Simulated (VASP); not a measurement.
Runs of VASP 6.6.1 on SnP. The structure is tetragonal, space group I4mm (No. 107). The conventional cell has a = 3.841 Å, b = 3.841 Å, c = 6.070 Å, α = 90.00°, β = 90.00°, γ = 90.00°. Sn (site symmetry 4mm) is surrounded by 5 P at 2.61 to 2.75 Å. Around P (site symmetry 4mm) lie 5 Sn at 2.61 to 2.75 Å. The cell comes from a database or a generator and needn't be the stable form of this composition.

```tsv
task	level	potentials or basis	cell	k mesh	cutoff (eV)	smearing	mesh quality	gap on the mesh (eV)	pressure (GPa)	largest force (eV/Å)
relaxation of cell and atoms	PBE	VASP PAW PBE potentials, release 54 (Sn_d, P)	relaxed from: volume scaled by 1.25	10 × 10 × 10	600	fermi-dirac 0.02 eV	not flagged	none	0.0	0.01
single point	PBE	VASP PAW PBE potentials, release 64 (Sn_d_GW, P_GW)	as given	5 × 5 × 5	400	gaussian 0.02 eV	coarse	none	0.7	0.01
single point	PBE	VASP PAW PBE potentials, release 64 (Sn_d_GW, P_GW)	as given	5 × 5 × 5	500	gaussian 0.02 eV	coarse	none	0.7	0.01
single point	LDA	VASP PAW LDA potentials, release 64 (Sn_d_GW, P_GW)	as given	10 × 10 × 10	550	gaussian 0.02 eV	not flagged	none	(a)	0.06
```

Alike in all rows: no spin polarisation.

**Question.** Estimate the missing entries.

**Answer.** (a) -2.7.


A k mesh can miss the band edges, and the runs leave out spin-orbit coupling on Sn.

A gap of «none» marks a metal or a gap under the smearing width.

Wall times with 2 atoms in the input: PBE single point (2 runs), 8.8 to 21 s each; LDA single point, 4.4 min; PBE cell relaxation, 14 min. They ran on one MPI rank of various AMD EPYC and Intel Xeon processors. Launch command: `mpirun -np 1 vasp_std > vasp.out`. This isn't a like-for-like benchmark. The hosts were shared, so the times are rough.
